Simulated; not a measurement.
The system is ThIr2.

```
Th Ir
1.0
     0.00000    3.82100    3.82100
     3.82100    0.00000    3.82100
     3.82100    3.82100    0.00000
Th Ir
2 4
Direct
  0.75000 0.75000 0.75000
  0.50000 0.50000 0.50000
  0.12500 0.62500 0.12500
  0.12500 0.12500 0.62500
  0.62500 0.12500 0.12500
  0.12500 0.12500 0.12500
```

Base run:

| Item | Value |
| --- | --- |
| Program | unnamed code |
| Functional | r2SCAN |
| Potentials or basis | built-in PAW |
| Cutoff | 500 eV |
| Density cutoff | 2000 eV |
| k mesh | 5 × 5 × 5 |
| Occupations | fermi-dirac, width 0.05 eV |
| Spin | no spin polarisation |

Its results: band gap on the k mesh none (metal or under the smearing width); pressure 3.0 GPa.

The run is repeated on the same cell with these changes: hubbard terms from none to Ir d U = 6 eV, Th f U = 6 eV; hubbard projectors from none to ortho-atomic (the default). What comes out?

Band gap on the k mesh none (metal or under the smearing width); pressure 11.2 GPa.

Caveats: the magnetic or orbital state may not be the lowest; spin-orbit coupling is left out, which moves the levels of the heavy elements; the PAW data sets come from PBE, with cores solved anew for the run's functional, which leaves a small shift of forces and pressure; the density of states is complete only up to the lowest level of the last band computed; U without spin polarisation on a metal has little footing (some runs); the U is typed as a test and isn't derived for this compound (some runs).

Not every run made on this cell is shown here.

Run times: of two timed runs behind this (inputs of 6 atoms), the shorter needed 13 s of wall time and the longer 14 s, on 2 threads of Arm Neoverse V1. Launch command: `dft run input.yaml --threads 2 --pin off --max-ram 5632MiB --backend cpu --events-out ev --progress --plain --runs-dir out`. The hosts were shared, and the program was a development build.
